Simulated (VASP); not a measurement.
IrRh3:

```
CELL_PARAMETERS angstrom
-1.90678 1.90678 3.81949
1.90678 -1.90678 3.81949
1.90678 1.90678 -3.81949
ATOMIC_POSITIONS crystal
Ir 0.00000 0.00000 0.00000
Rh 0.75000 0.25000 0.50000
Rh 0.25000 0.75000 0.50000
Rh 0.50000 0.50000 0.00000
```

The cell comes from a database or a generator and needn't be the stable form of this composition.

- Program: VASP 6.6.1
- Task: relaxation of cell and atoms
- Functional: PBE
- Potentials or basis: VASP PAW PBE potentials, release 64 (Ir, Rh_pv)
- Cutoff: 600 eV
- k mesh: 6 × 6 × 6
- Occupations: gaussian, width 0.1 eV
- Spin: no spin polarisation

At the start: pressure 5.2 GPa; volume 13.89 Å³/atom.

Task: Where does the relaxation end?

Result: Over 3 steps the energy falls by 3.9 meV/atom and the volume is 14.14 Å³/atom (+1.8 %); space group I4/mmm (No. 139, to 0.05 Å).

Step by step:
| step | energy change (eV) | largest force (eV/Å) | pressure (GPa) | volume (Å³) |
| --- | --- | --- | --- | --- |
| 1 | 0.0000 | 0.0000 | 5.20 | 55.55 |
| 2 | 0.0882 | 0.0000 | -11.68 | 59.25 |
| 3 | -0.0158 | 0.0000 | -0.08 | 56.55 |

Final structure:
```cif
data_structure
_symmetry_space_group_name_H-M 'P 1'
_symmetry_Int_Tables_number 1
_cell_length_a 4.7028
_cell_length_b 4.7028
_cell_length_c 4.7028
_cell_angle_alpha 131.848
_cell_angle_beta 131.848
_cell_angle_gamma 70.470
_cell_volume 56.55
loop_
_atom_site_label
_atom_site_type_symbol
_atom_site_fract_x
_atom_site_fract_y
_atom_site_fract_z
_atom_site_occupancy
Ir1 Ir 0.00000 0.00000 0.00000 1
Rh1 Rh 0.75000 0.25000 0.50000 1
Rh2 Rh 0.25000 0.75000 0.50000 1
Rh3 Rh 0.50000 0.50000 0.00000 1
```

Caveat: the k mesh is coarse (spacing up to 0.39 Å⁻¹), so the values aren't converged.

Cost: the PBE cell relaxation behind this (4 atoms in its input) took 2.5 min of wall time on one MPI rank of Intel Xeon 6975P-C (Granite Rapids). The command was `mpirun -np 1 vasp_std > vasp.out`. The host was shared, so the time is rough.
